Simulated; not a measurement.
**TlF: a vibration from a frozen displacement**

Method: DFT LDA, scalar-relativistic, plane waves, PAW. Settings: plane waves to 420 eV, k-mesh 8×8×8 (Γ-centred), Gaussian smearing 0.05 eV. Spin–orbit coupling is left out, which matters for the heavy elements here. No spin polarisation. Energies are free energies at this smearing, counted from the undisturbed cell; pressure is positive in compression.

The undisturbed cell (as given, not relaxed at this level; it stands at -1.9 GPa, and it needn't be the usual structure):

```yaml
crystal:
  lattice:
    - [0.00000, 2.74750, 3.04000]
    - [2.59000, 0.00000, 3.04000]
    - [2.59000, 2.74750, 0.00000]
  atoms:
    - { symbol: Tl, position: [0.00000, 0.00000, 0.00000] }
    - { symbol: F, position: [0.50000, 0.50000, 0.50000] }
```

Every F atom is moved by x along the Cartesian unit vector (0.000, 0.000, 1.000); the cell and all other atoms stay fixed. The cell's volume is 43.27 Å³; the moved atoms weigh 18.998 u together and the others 204.380 u. Some rows repeat others by symmetry and weren't run.

| x (Å) | ΔE (meV/cell) | total force on the moved atoms along the move (eV/Å) | pressure (GPa) |
| --- | --- | --- | --- |
| -0.5000 | -37.32 | -0.0072 | -1.5401 |
| -0.4375 | -34.86 | -0.0666 | -1.7200 |
| -0.3750 | -29.53 | -0.1001 | -1.8288 |
| -0.3125 | -22.78 | -0.1129 | -1.8873 |
| -0.2500 | -15.76 | -0.1093 | -1.9124 |
| -0.1875 | -9.38 | -0.0930 | -1.9179 |
| -0.1250 | -4.33 | -0.0673 | -1.9144 |
| -0.0625 | -1.11 | -0.0352 | -1.9094 |
| 0.0000 | 0.00 | 0.0000 | -1.9073 |
| 0.0625 | -1.11 | 0.0352 | -1.9094 |
| 0.1250 | -4.33 | 0.0673 | -1.9144 |
| 0.1875 | -9.38 | 0.0930 | -1.9179 |
| 0.2500 | -15.76 | 0.1093 | -1.9124 |
| 0.3125 | -22.78 | 0.1129 | -1.8873 |
| 0.3750 | -29.53 | 0.1001 | -1.8288 |
| 0.4375 | -34.86 | 0.0666 | -1.7200 |
| 0.5000 | -37.32 | 0.0072 | -1.5401 |

**Question.** What frequency belongs to this motion?

**Answer.** The force constant is k = −dF/dx = -0.563 eV/Å², from the parabola through x = -0.0625, 0 and 0.0625. In every cell the moved atoms swing against the rest, so the mass is μ = m₁m₂/(m₁ + m₂) = 17.383 u, and ν̃ = 521.5 cm⁻¹ × √(|k|/μ) = 94i cm⁻¹, at this cell's pressure of -1.9 GPa. To first order in x, and within 1 %, the force on every atom lies along the move and, within each of the two groups, in proportion to the atom's mass, so this is itself a mode at the zone centre of this cell, taken without macroscopic field (the transverse frequency in a polar insulator).

**Question.** Where does the displacement stop?

**Answer.** Not within the scan: the energy still falls at its end, so along this line the minimum lies further out.

Cost: 9 runs of about 0.76 core-minutes in all, on Arm Neoverse V1 (shared hosts).